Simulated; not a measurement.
**Na₈Al₆Si₆BrClO₂₄: ¹⁷O NMR of the central transition**

Cell: a Materials Project structure (computed, not necessarily an observed phase), atoms as given.

Space group P23 (No. 195); a = 8.9890 Å.

| site | Wyckoff | site symmetry | x | y | z |
| --- | --- | --- | --- | --- | --- |
| Na1 | 4e | .3. | 0.3189 | 0.6811 | 0.3189 |
| Na5 | 4e | .3. | 0.8173 | 0.8173 | 0.1827 |
| Al | 6h | 2.. | 0.5000 | 0.0000 | 0.2500 |
| Si | 6g | 2.. | 0.0000 | 0.5000 | 0.2500 |
| Br | 1a | 23. | 0.0000 | 0.0000 | 0.0000 |
| Cl | 1b | 23. | 0.5000 | 0.5000 | 0.5000 |
| O23 | 12j | 1 | 0.3500 | 0.9398 | 0.3598 |
| O35 | 12j | 1 | 0.8500 | 0.8598 | 0.4399 |

One atom of each set is listed.

Method: Kohn–Sham DFT, r2SCAN, plane waves and PAW, scalar-relativistic, 500 eV cutoff, Γ-centred 3×3×3 k-points, Fermi–Dirac smearing 0.02 eV.

¹⁷O has I = 5/2 and Q = -25.58 mb (Pyykkö 2018); at 18.8 T its Larmor frequency is ν₀ = 108.6 MHz. Only the quadrupole interaction is simulated: positions count from each site's isotropic chemical shift, and J coupling is left out, as are shift anisotropy and dipolar coupling, which fast spinning averages.

Q: Give C_Q, η, the quadrupolar product P_Q = |C_Q|(1 + η²/3)^½, the second-order isotropic shift and the breadth of the pattern (fast magic-angle spinning) for each O site.

A: 

```tsv
site	first shell	C_Q (MHz)	η	P_Q (MHz)	δ_QIS (ppm)	breadth (kHz)
O23	1 Si at 1.64 Å, 1 Al at 1.76 Å, angle 139°; also 2 Na at 2.37–3.09 Å	-3.89	0.27	3.94	-7.89	1.96
O35	1 Si at 1.64 Å, 1 Al at 1.76 Å, angle 139°; also 2 Na at 2.36–3.10 Å	-3.90	0.26	3.94	-7.92	1.96
```

δ_QIS = −(ν_Q²/30ν₀²)[I(I+1) − 3/4](1 + η²/3) × 10⁶ ppm with ν_Q = 3|C_Q|/[2I(2I−1)]; it falls as 1/B₀² in ppm, and the breadth as 1/B₀ in kHz.

At O23 and O35 V_zz runs parallel to the line that joins its two neighbours (within 11°) in each case.

The largest force is 0.3 eV/Å, so the atoms aren't at the calculated equilibrium and relaxing them would move these values.

The run took 92 s of wall time (91 s of CPU time) and 2 GiB at its peak, on 1 thread of Intel Xeon 6975P-C (Granite Rapids) (x86_64; 24 cores open to the job, memory cap 2.5 GiB, no GPU), a shared host with a load of 0.5 a core.
